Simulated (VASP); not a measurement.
# RbCl (Pm-3m) in VASP: further runs

One crystal, RbCl, is run at these levels: PBE+rVV10, PBE+D3, PBE; tasks: relaxation of cell and atoms, atomic charges, single point.

All numbers are computed with VASP 6.6.1; they aren't measurements. Logs are shortened: lines on timing, memory, paths and dates and some standing lists are left out, and cuts for length are marked.

### 1 Starting point

It takes space group Pm-3m (No. 221, cubic). The conventional cell has a = 3.936 Å, b = 3.936 Å, c = 3.936 Å, α = 90.00°, β = 90.00°, γ = 90.00°. Rb (site symmetry m-3m) has 8 Cl at 3.41 Å as nearest neighbours. Cl (site symmetry m-3m) is surrounded by 8 Rb at 3.41 Å.

Measurements of this composition are mostly on another form, of space group No. 225.

### 2 Relaxation of cell and atoms, PBE+rVV10

File INCAR:

```
PREC = Accurate ; ENCUT = 600
EDIFF = 1E-6 ; ISMEAR = -1
SIGMA = 0.05 ; LREAL = F
LASPH = T ; NELM = 100
ALGO = Normal ; ISIF = 3
LWAVE = F ; LCHARG = F
GGA = PE ; LUSE_VDW = T
IVDW_NL = 2 ; BPARAM = 10.0
CPARAM = 0.0093 ; IBRION = 2
NSW = 40 ; EDIFFG = -0.01
```

File KPOINTS:

```
regular mesh
0
Gamma
  7 7 7
```

File POSCAR:

```
RbCl
1.0
    3.9359705100      0.0000000000      0.0000000000
    0.0000000000      3.9359705100      0.0000000000
    0.0000000000      0.0000000000      3.9359705100
Rb Cl
1 1
Direct
    0.0000000000      0.0000000000      0.0000000000
    0.5000000000      0.5000000000      0.5000000000
```

Potentials or basis: VASP PAW PBE potentials, release 64 (Rb_sv, Cl).

Run with:

```console
$ cat potpaw_PBE.64/Rb_sv/POTCAR potpaw_PBE.64/Cl/POTCAR > POTCAR
$ mpirun -np 1 vasp_std > vasp.out
```

OUTCAR:

```text
PREC = Accurate
   ENCUT = 600
   EDIFF = 1E-6
   ISMEAR = -1
   LREAL = F
   LASPH = T
   NELM = 100
   ISIF = 3
   GGA = PE
   IVDW_NL = 2
   BPARAM = 10.0
   IBRION = 2
   NSW = 40
   EDIFFG = -0.01

 ion  position               nearest neighbor table
   1  0.000  0.000  0.000-   2 3.41   2 3.41   2 3.41   2 3.41   2 3.41   2 3.41   2 3.41   2 3.41

   2  0.500  0.500  0.500-   1 3.41   1 3.41   1 3.41   1 3.41   1 3.41   1 3.41   1 3.41   1 3.41

  LATTYP: Found a simple cubic cell.
 ALAT       =     3.9359705100

  Lattice vectors:

 A1 = (   3.9359705100,   0.0000000000,   0.0000000000)
 A2 = (   0.0000000000,   3.9359705100,   0.0000000000)
 A3 = (   0.0000000000,   0.0000000000,   3.9359705100)

Analysis of symmetry for initial positions (statically):
=====================================================================
 Subroutine PRICEL returns:
 Original cell was already a primitive cell.

 Routine SETGRP: Setting up the symmetry group for a
 simple cubic supercell.

 Subroutine GETGRP returns: Found 48 space group operations
 (whereof 48 operations were pure point group operations)
 out of a pool of 48 trial point group operations.

The static configuration has the point symmetry O_h .

Analysis of symmetry for dynamics (positions and initial velocities):
=====================================================================
 Subroutine PRICEL returns:
 Original cell was already a primitive cell.

 Routine SETGRP: Setting up the symmetry group for a
 simple cubic supercell.

 Subroutine GETGRP returns: Found 48 space group operations
 (whereof 48 operations were pure point group operations)
 out of a pool of 48 trial point group operations.

The dynamic configuration has the point symmetry O_h .

 Subroutine INISYM returns: Found 48 space group operations
 (whereof 48 operations are pure point group operations),
 and found     1 'primitive' translations

----------------------------------------------------------------------------------------

                                     Primitive cell

  volume of cell :      60.9755

  direct lattice vectors                    reciprocal lattice vectors
     3.935970510  0.000000000  0.000000000     0.254066944  0.000000000  0.000000000
     0.000000000  3.935970510  0.000000000     0.000000000  0.254066944  0.000000000
     0.000000000  0.000000000  3.935970510     0.000000000  0.000000000  0.254066944

  length of vectors
     3.935970510  3.935970510  3.935970510     0.254066944  0.254066944  0.254066944

  position of ions in fractional coordinates (direct lattice)
     0.000000000  0.000000000  0.000000000
     0.500000000  0.500000000  0.500000000

  ion indices of the primitive-cell ions
   primitive index   ion index
                 1           1
                 2           2

----------------------------------------------------------------------------------------

 KPOINTS: regular mesh

Automatic generation of k-mesh.
 Grid dimensions read from file:
 generate k-points for:    7    7    7

 Generating k-lattice:

  Cartesian coordinates                     Fractional coordinates (reciprocal lattice)
     0.036295278  0.000000000  0.000000000     0.142857143  0.000000000  0.000000000
     0.000000000  0.036295278  0.000000000     0.000000000  0.142857143  0.000000000
     0.000000000  0.000000000  0.036295278     0.000000000  0.000000000  0.142857143

  Length of vectors
     0.036295278  0.036295278  0.036295278

  Shift w.r.t. Gamma in fractional coordinates (k-lattice)
     0.000000000  0.000000000  0.000000000

 Subroutine IBZKPT returns following result:
 ===========================================

 Found     20 irreducible k-points:

 Following reciprocal coordinates:
            Coordinates               Weight
  0.000000  0.000000  0.000000      1.000000
  0.142857  0.000000  0.000000      6.000000
  0.285714  0.000000  0.000000      6.000000
  0.428571  0.000000  0.000000      6.000000
  0.142857  0.142857  0.000000     12.000000
  0.285714  0.142857  0.000000     24.000000
[... 12 lines left out ...]
  0.428571  0.428571  0.285714     24.000000
  0.428571  0.428571  0.428571      8.000000
   k-points           NKPTS =     20   k-points in BZ     NKDIM =     20   number of bands    NBANDS=     12
   number of dos      NEDOS =    301   number of ions     NIONS =      2
   total plane-waves  NPLWV =  32768
   dimension x,y,z NGX =    32 NGY =   32 NGZ =   32
   dimension x,y,z NGXF=    64 NGYF=   64 NGZF=   64
   ions per type =               1   1
   NGX,Y,Z   is equivalent  to a cutoff of  13.52, 13.52, 13.52 a.u.
   NGXF,Y,Z  is equivalent  to a cutoff of  27.03, 27.03, 27.03 a.u.
 SYSTEM =  unknown system
   PREC   = accura    normal or accurate (medium, high low for compatibility)
   ISTART =      0    job   : 0-new  1-cont  2-samecut
   ICHARG =      2    charge: 1-file 2-atom 10-const
   ISPIN  =      1    spin polarized calculation?
   LNONCOLLINEAR =      F non collinear calculations
   LSORBIT =      F    spin-orbit coupling
   LASPH  =      T    aspherical Exc in radial PAW
   ENCUT  =  600.0 eV  44.10 Ry    6.64 a.u.   7.86  7.86  7.86*2*pi/ulx,y,z
   NELM   =    100;   NELMIN=  2; NELMDL= -5     # of ELM steps
   EDIFF  = 0.1E-05   stopping-criterion for ELM
   LREAL  =      F    real-space projection
   EDIFFG = -.1E-01   stopping-criterion for IOM
   NSW    =     40    number of steps for IOM
   IBRION =      2    ionic relax: 0-MD 1-quasi-New 2-CG
   NFREE  =      1    steps in history (QN), initial steepest desc. (CG)
   ISIF   =      3    stress and relaxation
   ISYM   =      2    0-nonsym 1-usesym 2-fastsym
   POTIM  = 0.5000    time-step for ionic-motion
   TEBEG  =    0.0;   TEEND  =   0.0 temperature during run
   PSTRESS=    0.0 pullay stress
   NELECT =      16.0000    total number of electrons
   NUPDOWN=      -1.0000    fix difference up-down
   EMIN   =  10.00;   EMAX   =-10.00  energy-range for DOS
   EFERMI =   0.00;   METHOD = LEGACY
   ISMEAR =    -1;   SIGMA  =   0.05  broadening in eV -4-tet -1-fermi 0-gaus
   EFERMI_NEDOS =   21; number of points for ismear=-14 and -15
   IALGO  =     38    algorithm
   IMIX   =      4    mixing-type and parameters
     AMIX     =   0.40;   BMIX     =  1.00
     AMIX_MAG =   1.60;   BMIX_MAG =  1.00
[... 10 lines left out ...]
   LEPSILON=     F    determine dielectric tensor
   LRPA    =     F    only Hartree local field effects (RPA)
 conjugate gradient relaxation of ions
 non-spin polarized calculation
  energy-cutoff  :      600.00
  volume of cell :       60.98
 maximum number of plane-waves:      2048
 NGX is ok and might be reduce to    32
   NGX = 15   NGY = 15   NGZ = 15

--------------------------------------- Ionic step        1  -------------------------------------------

 number of electron      15.9999998 magnetization

 Free energy of the ion-electron system (eV)
  ---------------------------------------------------
  ext. energy  EPLUGINS =         0.00000000
  ---------------------------------------------------
  free energy    TOTEN  =        -5.96590631 eV

  energy without entropy =       -5.96590631  energy(sigma->0) =       -5.96590631

------------------------ aborting loop because EDIFF is reached ----------------------------------------

  FORCE on cell =-STRESS in cart. coord.  units (eV):
  Direction    XX          YY          ZZ          XY          YZ          ZX
  --------------------------------------------------------------------------------------
  -------------------------------------------------------------------------------------
  Total        0.0345357      0.0345357      0.0345357     -0.0000000     -0.0000000      0.0000000
  in kB        0.9074507      0.9074507      0.9074507     -0.0000000     -0.0000000      0.0000000
  external PRESSURE =       0.9074507 kB  Pullay stress =       0.0000000 kB

 VOLUME and BASIS-vectors are now :
 -----------------------------------------------------------------------------
  energy-cutoff  :      600.00
  volume of cell :       60.98
      direct lattice vectors                 reciprocal lattice vectors
     3.935970510  0.000000000  0.000000000     0.254066944  0.000000000  0.000000000
     0.000000000  3.935970510  0.000000000     0.000000000  0.254066944  0.000000000
     0.000000000  0.000000000  3.935970510     0.000000000  0.000000000  0.254066944

 POSITION                                       TOTAL-FORCE (eV/Angst)
 -----------------------------------------------------------------------------------
      0.00000      0.00000      0.00000         0.000000      0.000000      0.000000
      1.96799      1.96799      1.96799         0.000000      0.000000      0.000000
 -----------------------------------------------------------------------------------
    total drift:                                0.000000      0.000000     -0.000000

  FREE ENERGIE OF THE ION-ELECTRON SYSTEM (eV)
  ---------------------------------------------------
  free  energy   TOTEN  =        -5.9659063100 eV

  energy  without entropy=       -5.9659063098  energy(sigma->0) =       -5.96590631

--------------------------------------- Ionic step        2  -------------------------------------------

 number of electron      15.9999998 magnetization

 Free energy of the ion-electron system (eV)
  ---------------------------------------------------
  ext. energy  EPLUGINS =         0.00000000
  ---------------------------------------------------
  free energy    TOTEN  =        -5.96596992 eV

  energy without entropy =       -5.96596992  energy(sigma->0) =       -5.96596992

 E-fermi :   0.3929     XC(G=0):  -8.2355

 val. band max:       -0.7961340479   @ k =   0.4286   0.4286   0.0000
 cond. band min:       4.0729602969   @ k =   0.0000   0.0000   0.0000
 fundamental gap:      4.8690943448
 Fermi energy:         0.3928687041

 k-point     1 :       0.0000    0.0000    0.0000
  band No.  band energies     occupation
      1     -25.2872      2.00000
      2     -13.1676      2.00000
      3      -9.2086      2.00000
      4      -9.2086      2.00000
      5      -9.2086      2.00000
      6      -0.8702      2.00000
      7      -0.8702      2.00000
      8      -0.8702      2.00000
      9       4.0730      0.00000
     10       5.3870      0.00000
     11       5.3870      0.00000
     12      10.1987      0.00000

 k-point     2 :       0.1429    0.0000    0.0000
  band No.  band energies     occupation
      1     -25.2805      2.00000
      2     -13.1708      2.00000
      3      -9.2556      2.00000
      4      -9.1956      2.00000
      5      -9.1956      2.00000
      6      -1.2082      2.00000
      7      -0.8899      2.00000
      8      -0.8899      2.00000
      9       4.5661      0.00000
     10       5.5508      0.00000
     11       5.8363      0.00000
     12      10.0620      0.00000
[... 241 lines left out ...]
 k-point    19 :       0.4286    0.4286    0.2857
  band No.  band energies     occupation
      1     -25.2030      2.00000
      2     -12.9205      2.00000
      3      -9.5648      2.00000
      4      -9.5581      2.00000
      5      -9.3770      2.00000
      6      -1.8257      2.00000
      7      -1.8138      2.00000
      8      -1.5438      2.00000
      9       7.0868      0.00000
     10       7.6666      0.00000
     11       8.1924      0.00000
     12       8.4059      0.00000

 k-point    20 :       0.4286    0.4286    0.4286
  band No.  band energies     occupation
      1     -25.1924      2.00000
      2     -12.8769      2.00000
      3      -9.5317      2.00000
      4      -9.5223      2.00000
      5      -9.5223      2.00000
      6      -1.9388      2.00000
      7      -1.9388      2.00000
      8      -1.8722      2.00000
      9       8.0090      0.00000
     10       8.4907      0.00000
     11       8.4907      0.00000
     12       9.0425      0.00000

------------------------ aborting loop because EDIFF is reached ----------------------------------------

  FORCE on cell =-STRESS in cart. coord.  units (eV):
  Direction    XX          YY          ZZ          XY          YZ          ZX
  --------------------------------------------------------------------------------------
  -------------------------------------------------------------------------------------
  Total        0.0155531      0.0155531      0.0155531     -0.0000000      0.0000000      0.0000000
  in kB        0.4076508      0.4076508      0.4076508     -0.0000000      0.0000000      0.0000000
  external PRESSURE =       0.4076508 kB  Pullay stress =       0.0000000 kB

 VOLUME and BASIS-vectors are now :
 -----------------------------------------------------------------------------
  energy-cutoff  :      600.00
  volume of cell :       61.13
      direct lattice vectors                 reciprocal lattice vectors
     3.939249356  0.000000000  0.000000000     0.253855471  0.000000000 -0.000000000
    -0.000000000  3.939249356  0.000000000    -0.000000000  0.253855471  0.000000000
     0.000000000 -0.000000000  3.939249356    -0.000000000 -0.000000000  0.253855471

 POSITION                                       TOTAL-FORCE (eV/Angst)
 -----------------------------------------------------------------------------------
      0.00000      0.00000      0.00000         0.000000      0.000000      0.000000
      1.96962      1.96962      1.96962        -0.000000     -0.000000      0.000000
 -----------------------------------------------------------------------------------
    total drift:                                0.000000      0.000000     -0.000000

  FREE ENERGIE OF THE ION-ELECTRON SYSTEM (eV)
  ---------------------------------------------------
  free  energy   TOTEN  =        -5.9659699214 eV

  energy  without entropy=       -5.9659699214  energy(sigma->0) =       -5.96596992

 reached required accuracy - stopping structural energy minimisation
```

Run time: 39 s. Hardware: 1 thread of AMD EPYC 9R45 (Zen 5), shared host; peak memory 0.28 GiB.

What came out:

```yaml
Free_energy: -5.9660 eV
Relaxed_volume: 30.56 Å³/atom
Relaxed_cell: a = 3.939 Å, b = 3.939 Å, c = 3.939 Å, α = 90.00°, β = 90.00°, γ = 90.00°
Space_group_after_relaxing_to_0.05_Å: Pm-3m (No. 221)
Energy_gained_by_relaxing: 0.0 meV/atom
Ionic_steps: 2
Pressure_after_relaxing: 0.0 GPa
Band_gap_on_the_k_mesh: 4.87 eV, indirect (least direct gap 4.94 eV)
```

Final structure:
```
CELL_PARAMETERS angstrom
3.93925 0.00000 0.00000
0.00000 3.93925 0.00000
0.00000 0.00000 3.93925
ATOMIC_POSITIONS crystal
Rb 0.00000 0.00000 0.00000
Cl 0.50000 0.50000 0.50000
```

Caveat: an odd mesh through Γ misses points on the zone boundary, where band edges often lie.

### 3 Atomic charges, PBE+D3, spin-orbit coupling, no magnetisation

File INCAR:

```
PREC = Normal ; ENCUT = 520
EDIFF = 0.001 ; ISMEAR = -1
SIGMA = 0.02 ; LREAL = F
LASPH = T ; NELM = 80
ALGO = Fast ; ISIF = 2
LWAVE = F ; LCHARG = T
MAGMOM = 0 0 0 0 0 0 ; LORBIT = 11
LSORBIT = T ; GGA_COMPAT = F
GGA = PE ; IVDW = 11
LVHAR = T
```

File KPOINTS:

```
regular mesh
0
Gamma
  5 5 5
```

POSCAR is that of step 2.

Potentials or basis: VASP PAW PBE potentials, release 64 (Rb_sv, Cl).

Run with:

```console
$ cat potpaw_PBE.64/Rb_sv/POTCAR potpaw_PBE.64/Cl/POTCAR > POTCAR
$ mpirun -np 1 vasp_ncl > vasp.out
```

Wall time 14 s (1 thread of Intel Xeon Platinum 8488C (Sapphire Rapids), shared host); peak memory 0.21 GiB.

The run converged, but some of its settings lie outside the range that counts as converged (typed here: EDIFF = 0.001; PREC = Normal), so its numbers aren't taken as properties of the crystal.

What came out:

```
Free energy                                           : -7.0505 eV
Pressure                                              : 1.3 GPa
Valence electrons inside the program's atomic spheres : Rb 7.31; Cl 5.16
Dispersion energy per atom                            : -0.240 eV
```

### 4 Single point, PBE

File INCAR:

```
SYSTEM = RbCl
ALGO     = Normal         ! electronic algorithm
EDIFF    = 1E-7           ! SCF threshold, eV
ENCUT    = 520            ! plane-wave cutoff, eV
GGA      = PE             ! functional
ISIF     = 2              ! what is computed and relaxed
ISMEAR   = 0              ! smearing method
LASPH    = .TRUE.         ! aspherical terms in the spheres
LCHARG   = .FALSE.        ! write CHGCAR
LREAL    = .FALSE.        ! projectors in reciprocal space
LWAVE    = .FALSE.        ! write WAVECAR
NBANDS   = 15             ! bands
NELM     = 60             ! most SCF steps
PREC     = Accurate       ! precision mode
SIGMA    = 0.05           ! smearing width, eV
```

File KPOINTS:

```
k-points
0
G
  7 7 7
  0 0 0
```

POSCAR, as its differences from that of step 3:

```diff
@@ -7,4 +7,4 @@
 1 1
-Direct
+Cartesian
     0.0000000000      0.0000000000      0.0000000000
-    0.5000000000      0.5000000000      0.5000000000
+    1.9679852550      1.9679852550      1.9679852550
```

Potentials or basis: VASP PAW PBE potentials, release 54 (Rb_sv, Cl).

Run with:

```console
$ cat potpaw_PBE.54/Rb_sv/POTCAR potpaw_PBE.54/Cl/POTCAR > POTCAR
$ mpirun -np 1 vasp_std > vasp.out
```

It took 21 s on 1 thread of Intel Xeon Platinum 8488C (Sapphire Rapids), shared host; peak memory 0.16 GiB.

The run converged. Its results:

```
Free energy            : -6.5439 eV
Pressure               : 0.9 GPa
Band gap on the k mesh : 4.99 eV, indirect (least direct gap 5.06 eV)
```

Levels at points of the mesh, in eV from the valence-band top:
```tsv
k point	band 4	band 5	band 6	band 7	band 8	band 9	band 10	band 11	band 12	band 13
(0.00, 0.00, 0.00)	-8.45	-8.45	-0.07	-0.07	-0.07	4.99	6.26	6.26	11.01	11.01
```

Caveat: an odd mesh through Γ misses points on the zone boundary, where band edges often lie.

### 5 Single point, PBE

File run.py:

```python
from ase import Atoms
from ase.calculators.vasp import Vasp
from ase.dft.bandgap import bandgap

atoms = Atoms(
    ['Rb', 'Cl'],
    cell=[[3.93597051, 0.0, 0.0], [0.0, 3.93597051, 0.0], [0.0, 0.0, 3.93597051]],
    scaled_positions=[[0.0, 0.0, 0.0], [0.5, 0.5, 0.5]],
    pbc=True,
)
calc = Vasp(
    directory='calc',
    xc='pbe',
    pp='PBE',
    setups='recommended',
    pp_version='54',
    prec='Accurate',
    encut=520,
    ediff=1e-06,
    ismear=0,
    sigma=0.05,
    lreal=False,
    lasph=True,
    nelm=60,
    algo='Normal',
    isif=2,
    lwave=False,
    lcharg=True,
    lelf=True,
    lvhar=True,
    kpts=[7, 7, 7],
    gamma=True,
    nbands=15,
)
atoms.calc = calc

print('energy (eV):', atoms.get_potential_energy())
print('free energy (eV):', atoms.get_potential_energy(force_consistent=True))
print('forces (eV/A):')
print(atoms.get_forces())
print('stress (eV/A^3, Voigt):', atoms.get_stress())
print('Fermi level (eV):', calc.get_fermi_level())
gap, top, bottom = bandgap(calc)
print('band gap (eV):', gap, 'from (spin, k, band)', top, 'to', bottom)
```

Run with:

```console
$ python run.py
```

Wall time 18 s (1 thread of Intel Xeon Platinum 8488C (Sapphire Rapids), shared host); peak memory 0.17 GiB.

The run converged. Its results:

```yaml
Free_energy: -6.5439 eV
Pressure: 0.9 GPa
Band_gap_on_the_k_mesh: 4.99 eV, indirect (least direct gap 5.06 eV)
```

Levels at points of the mesh, in eV from the valence-band top:
```
           k point  band 5  band 6  band 7  band 8  band 9  band 10  band 11  band 12
(0.00, 0.00, 0.00)   -8.45   -0.07   -0.07   -0.07    4.99     6.26     6.26    11.01
```

Caveat: an odd mesh through Γ misses points on the zone boundary, where band edges often lie.

### 6 For comparison

An earlier run on the cell as given: functional PBE; potentials or basis VASP PAW PBE potentials, release 64 (Rb_sv, Cl); cutoff 520 eV; k mesh 7 × 7 × 7; occupations fermi-dirac, width 0.05 eV; no spin polarisation.

- Pressure: 0.9 GPa
- Band gap on the k mesh: 4.99 eV, indirect (least direct gap 5.06 eV)

### 7 Summary

| task | level | potentials or basis | cell | cutoff (eV) | smearing | gap on the mesh (eV) | pressure (GPa) |
| --- | --- | --- | --- | --- | --- | --- | --- |
| relaxation of cell and atoms | PBE+rVV10 | VASP PAW PBE potentials, release 64 (Rb_sv, Cl) | relaxed | 600 | fermi-dirac 0.05 eV | 4.87 | 0.0 |
| single point | PBE | VASP PAW PBE potentials, release 54 (Rb_sv, Cl) | as given | 520 | gaussian 0.05 eV | 4.99 | 0.9 |
| single point | PBE | VASP PAW PBE potentials, release 64 (Rb_sv, Cl) | as given | 520 | fermi-dirac 0.05 eV | 4.99 | 0.9 |

Alike in all rows: no spin polarisation; k mesh 7 × 7 × 7.

Caveats: an odd mesh through Γ misses points on the zone boundary, where band edges often lie.

Total energies depend on the potentials used, so only differences within one code and one set of settings carry meaning.
